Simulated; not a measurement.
## Ta₄C₃: computed properties

Computed with DFT PBE, scalar-relativistic, plane waves, PAW.

Plane waves to 420 eV, a k mesh through Γ of 8×8×8 on the computed 7-atom cell and Gaussian smearing (0.10 eV); no spin polarisation.

The structure is relaxed at this level of theory with its symmetry kept. Whether it is the stable form of this composition wasn't checked.

The structure is cubic, space group Pm-3m (No. 221). The conventional cell has a = 4.439 Å, b = 4.439 Å, c = 4.439 Å, α = 90.00°, β = 90.00°, γ = 90.00°. Ta (site symmetry 4/mmm) is surrounded by 4 C at 2.22 Å. Ta (site symmetry m-3m) has 6 C at 2.22 Å as nearest neighbours. Around C (site symmetry 4/mmm) lie 6 Ta at 2.22 Å.

```
Volume per atom                                                   : 12.50 Å³
Formation energy from the elements' standard states (uncorrected) : -0.465 eV/atom
Kohn–Sham band gap                                                : none (metal)
Density of states at the Fermi level                              : 4.15 states/eV per cell
Löwdin character within 0.5 eV of the Fermi level                 : Ta 5d 79 %, C 2p 15 %
Bulk modulus                                                      : 293 GPa
Its pressure derivative                                           : 4.2
Bader charges (e)                                                 : Ta (3 in the cell) 1.29, Ta (1 in the cell) 1.97, C (3 in the cell) -1.94
```

Spin-orbit coupling is left out, which matters for the bands of heavy elements.

Timing: 11 of the runs behind this needed 2.5 s to 2.6 min of wall time each (median 13 s), on 1 to 2 threads of AMD EPYC 7R43 (Zen 3) or Intel Xeon at 2.5 GHz (Skylake/Cascade Lake), where recorded. Of these: PBE cell relaxation, 9.5 s on 2 threads; PBE single point (8 runs), 12 s to 2.6 min each on 2 threads. Each time covers all that its run computed. Some hosts were shared, so the times are rough. The program was a development build.
